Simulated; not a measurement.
## AlGaP₂: Al vacancy

These are results of DFT PBE, scalar-relativistic, plane waves, PAW, not measurements. (420 eV cutoff, 2×2×2 k-mesh, Gaussian smearing of 0.01 eV, collinear spin)

Host crystal, relaxed:

```cif
data_structure
_symmetry_space_group_name_H-M 'P 1'
_symmetry_Int_Tables_number 1
_cell_length_a 3.8961
_cell_length_b 3.8961
_cell_length_c 5.5020
_cell_angle_alpha 90.000
_cell_angle_beta 90.000
_cell_angle_gamma 90.000
_cell_volume 83.52
loop_
_atom_site_label
_atom_site_type_symbol
_atom_site_fract_x
_atom_site_fract_y
_atom_site_fract_z
_atom_site_occupancy
Al1 Al 0.50000 0.50000 0.50000 1
Ga1 Ga 0.00000 0.00000 0.00000 1
P1 P 0.00000 0.50000 0.25116 1
P2 P 0.50000 0.00000 0.74884 1
```

Supercell of 32 atoms, rows in host cell vectors: -2 0 -1; 2 0 -1; 0 -2 1. Atoms relax at the host's cell, keeping the symmetry that the supercell leaves at the site. The cell is small, so energies carry finite-size errors of tenths of an eV. The host's Kohn–Sham gap is 1.63 eV. Atoms are taken from and returned to the elements' standard states. Charged cells are corrected for image charges with the computed static dielectric tensor (mean 11.6) and aligned with the host's potential at far atoms (alignment terms reach 0.61 eV; the program doubts the alignment in some charges, where it is up to 0.61 eV). No band-filling term is added, and the Fermi level counts from the host's valence band top.

Defect: Al vacancy set at (0.500, 0.500, 0.500) of the host cell. Before relaxation its nearest neighbours are 4 P at 2.38 Å.

| charge | E_f at the valence band top (eV) | over the neutral state (eV) | moment (μB) | largest move (Å) | atoms near the site |
| --- | --- | --- | --- | --- | --- |
| 0 | 4.79 | 0.00 | 0.75 | 0.12 | 4 P at 2.26 Å |
| -1 | 5.04 | 0.26 | 0.25 | 0.18 | 4 P at 2.20 Å |
| -2 | 5.96 | 1.17 | 1.00 | 0.17 | 4 P at 2.22 Å |

Among the charges computed the stable one is 0 at the valence band top, changing to -1 at 0.26 eV, changing to -2 at 0.91 eV. In charge 0, -1, -2 the cell has partly filled bands: a level of the defect may be part filled, the carrier may sit in the host's bands, or levels may cross between the k points, so transitions that involve it are doubtful. Without the alignment that the program doubts, the level (0/-1) would lie at -0.10 eV, outside the gap, so these runs don't decide whether the defect changes charge there. Fractional moments come from partly filled bands of the small cell.

Time and hardware: 7 of the runs behind this took 1.9 to 57 s of wall time each (median 28 s), on 1 to 4 threads of Arm Neoverse V1 or Arm Neoverse V2 (where recorded). Of these: PBE single point (32 atoms), 9.8 s on 4 threads; PBE relaxation (3 runs, 31 atoms), 47 to 57 s each on 4 threads. Launch command of the longest: `dft run input.yaml --threads 4 --pin off --max-ram 10240MiB --backend cpu --events-out ev --progress --plain --runs-dir out`. The times give a sense of scale, and aren't a controlled comparison. Some machines were shared, so the times are rough. The program was a development build.
